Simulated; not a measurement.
# How the functional moves the response of NaCl (Fm-3m) (PBEsol, LDA and r²SCAN)

```yaml
crystal:
  lattice:
    - [0.00000, 2.80095, 2.80095]
    - [2.80095, 0.00000, 2.80095]
    - [2.80095, 2.80095, 0.00000]
  atoms:
    - { symbol: Na, position: [0.00000, 0.00000, 0.00000] }
    - { symbol: Cl, position: [0.50000, 0.50000, 0.50000] }
```

This cell (21.97 Å³ an atom) was relaxed by PAW under PBEsol, and each functional gets its own cell relaxed so. Quantity: elastic moduli (Hill averages, relaxed ions; θ_D from sound speeds over directions).

Runs: (1) PBEsol, all-electron LAPW, scalar-relativistic; k mesh 8×8×8, strains of ±0.003, fixed occupations, basis error target 1 meV/atom. (2) LDA, all-electron LAPW, scalar-relativistic; k mesh 8×8×8, strains of ±0.003, fixed occupations, basis error target 0.5 meV/atom. (3) r²SCAN, all-electron LAPW, scalar-relativistic; k mesh 8×8×8, strains of ±0.003, fixed occupations, basis error target 0.5 meV/atom.

Under PBEsol: B = 25.9 GPa, G = 15.4 GPa, C11 = 54.9 GPa, C44 = 12.1 GPa, ν = 0.252, θ_D = 309 K.

Question: Which way does LDA move the volume, and by how much?

Answer: a = 5.464 Å, 20.40 Å³ an atom: 7.2 % smaller.

Question: What does LDA give for these quantities?

Answer: 

```json
{"quantity": "B", "PBEsol": "25.9 GPa", "LDA": "32.1 GPa", "change": "+24 %"}
{"quantity": "G", "PBEsol": "15.4 GPa", "LDA": "17.9 GPa", "change": "+16 %"}
{"quantity": "C11", "PBEsol": "54.9 GPa", "LDA": "70.2 GPa", "change": "+28 %"}
{"quantity": "C44", "PBEsol": "12.1 GPa", "LDA": "12.9 GPa", "change": "+7 %"}
{"quantity": "ν", "PBEsol": "0.252", "LDA": "0.265", "change": "+5 %"}
{"quantity": "θ_D", "PBEsol": "309 K", "LDA": "327 K", "change": "+6 %"}
```

Question: Which way does r²SCAN move the volume, and by how much?

Answer: a = 5.608 Å, 22.05 Å³ an atom: 0.3 % larger.

Question: What does r²SCAN give for these quantities?

Answer: 

```
quantity    PBEsol    r²SCAN  change
       B  25.9 GPa  27.4 GPa    +6 %
       G  15.4 GPa  17.1 GPa   +11 %
     C11  54.9 GPa  59.0 GPa    +7 %
     C44  12.1 GPa  13.7 GPa   +13 %
       ν     0.252     0.242    -4 %
     θ_D     309 K     326 K    +6 %
```

Wall time of the runs with 2 atoms in the input: LDA elastic-constant run, 31 s on one thread of Arm Neoverse V1; PBEsol elastic-constant run, 54 s on one thread of Arm Neoverse N1; r2SCAN elastic-constant run, 82 s on one thread of Arm Neoverse V1. Launch command of the longest: `dft run input.yaml --threads 1 --pin off --max-ram 2560MiB --backend cpu --events-out ev --progress --plain --runs-dir out`. Each time covers all that its run computed. The hosts were shared, so the times are rough. The program was a development build.
